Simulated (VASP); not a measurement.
# From VASP inputs to the unnamed code: P₂Ru (strained database structure)

INCAR

```
GGA = PE
LCHARG = .TRUE.
PREC = Accurate
LASPH = .TRUE.
NSW = 0
ENCUT = 520
SIGMA = 0.02
EDIFF = 1E-7
LWAVE = .FALSE.
NBANDS = 33
ISMEAR = -1
LREAL = .FALSE.
LELF = .TRUE.
ISIF = 2
IBRION = -1
NELM = 120
```

KPOINTS

```
KPOINTS created by Atomic Simulation Environment
0
Gamma
6 4 8
0 0 0
```

KPOINTS_OPT

```
special points
11
Reciprocal
0.0000000000 0.0000000000 0.0000000000 1
0.5000000000 0.0000000000 0.0000000000 1
0.5000000000 0.5000000000 0.0000000000 1
0.0000000000 0.5000000000 0.0000000000 1
0.0000000000 0.0000000000 0.5000000000 1
0.5000000000 0.0000000000 0.5000000000 1
0.5000000000 0.5000000000 0.5000000000 1
0.0000000000 0.5000000000 0.5000000000 1
0.0000000000 0.2500000000 0.2500000000 1
-0.5000000000 -0.5000000000 0.1406250000 1
0.0000000000 0.0000000000 0.2213540000 1
```

POSCAR

```
P  Ru
 1.0000000000000000
     5.1367021898000003    0.0000000000000000    0.0000000000000000
     0.0000000000000000    5.9253603762999996    0.0000000000000000
     0.0000000000000000    0.0000000000000000    2.9073754454000000
 P   Ru
   4   2
Cartesian
  1.7303315704716917  5.1766992833018666  1.4536877226999998
  3.4063706193283076  0.7486610929981330  1.4536877226999998
  0.8380195244283082  2.2140190951518663  0.0000000000000000
  4.2986826653716923  3.7113412811481337  0.0000000000000000
  2.5683510949000001  2.9626801881499998  1.4536877226999998
  0.0000000000000000 -0.0000000000000000  0.0000000000000000
```

VASP ran with the recommended PBE PAW datasets (48 valence electrons in the cell).

Translate these files to an unnamed-code input.



```yaml
crystal:
  lattice:
    - [5.1367021898, 0.0, 0.0]
    - [0.0, 5.9253603763, 0.0]
    - [0.0, 0.0, 2.9073754454]
  atoms:
    - { symbol: P, position: [0.3368565096, 0.8736513823, 0.5] }
    - { symbol: P, position: [0.6631434904, 0.1263486177, 0.5] }
    - { symbol: P, position: [0.1631434904, 0.3736513823, 0.0] }
    - { symbol: P, position: [0.8368565096, 0.6263486177, 0.0] }
    - { symbol: Ru, position: [0.5, 0.5, 0.5] }
    - { symbol: Ru, position: [0.0, 0.0, 0.0] }
kpoints:
  mp_grid: { grid: [6, 4, 8] }
  band_path:
    path:
      - [0.0, 0.0, 0.0]
      - [0.5, 0.0, 0.0]
      - [0.5, 0.5, 0.0]
      - [0.0, 0.5, 0.0]
      - [0.0, 0.0, 0.5]
      - [0.5, 0.0, 0.5]
      - [0.5, 0.5, 0.5]
      - [0.0, 0.5, 0.5]
      - [0.0, 0.25, 0.25]
      - [-0.5, -0.5, 0.140625]
      - [0.0, 0.0, 0.221354]
    npoints: 1
hamiltonian:
  xc: pbe
scf:
  occupations: { method: fermi_dirac, width: 0.02 }
  n_extra_bands: 5
output:
  forces: true
  stress: true
  eigenvalues: true
```

Other inputs would serve too.

|  | VASP | unnamed code |
| --- | --- | --- |
| gap between bands v and c | 0.48 eV | 0.48 eV |
| least direct gap | 0.94 eV | 0.94 eV |
| pressure | -0.5 GPa | -0.3 GPa |
| largest force | 0.14 eV/Å | 0.14 eV/Å |

Datasets and cutoffs are each program's own. VASP's cell holds 48 valence electrons and the unnamed code's 52. The unnamed code's stress includes a Pulay correction; VASP's doesn't.

Cost: the PBE single point behind this (6 atoms in its input) took 3.1 min on one MPI rank of Intel Xeon Platinum 8488C. Command: `mpirun -np 1 vasp_std`. The host was shared, so the time is rough.
